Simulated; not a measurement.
Crystal: LuSb.

```
Lu Sb
1.0
     0.00000    3.03933    3.03933
     3.03933    0.00000    3.03933
     3.03933    3.03933    0.00000
Lu Sb
1 1
Direct
  0.00000 0.00000 0.00000
  0.50000 0.50000 0.50000
```

The cell is a database's computed one.

Program: an electronic-structure code. Alike in all runs: task band structure; no spin polarisation; cell as given; k mesh 8 × 8 × 8; cutoff (eV) 221; smearing fermi-dirac 0.05 eV; basis error allowed 0.001 eV/atom.

Question: Order these runs on this cell by their pressure, lowest first.
A. level PBEsol; potentials or basis all-electron LAPW, inner shells corrected to Dirac's equation
B. level LDA; potentials or basis all-electron LAPW, scalar-relativistic
C. level r2SCAN; potentials or basis all-electron LAPW, scalar-relativistic
D. level BLYP; potentials or basis all-electron LAPW, scalar-relativistic

Answer: B (-4.6 GPa), A (-2.5 GPa), C (-0.1 GPa), D (3.7 GPa).

Not every run made on this cell is shown here.

Cost: 4 timed runs behind this (inputs of 2 atoms) took 13 to 21 s of wall time each, on one thread of various AMD EPYC, Arm Neoverse and Intel Xeon processors. The hosts were shared, and the program was a development build.
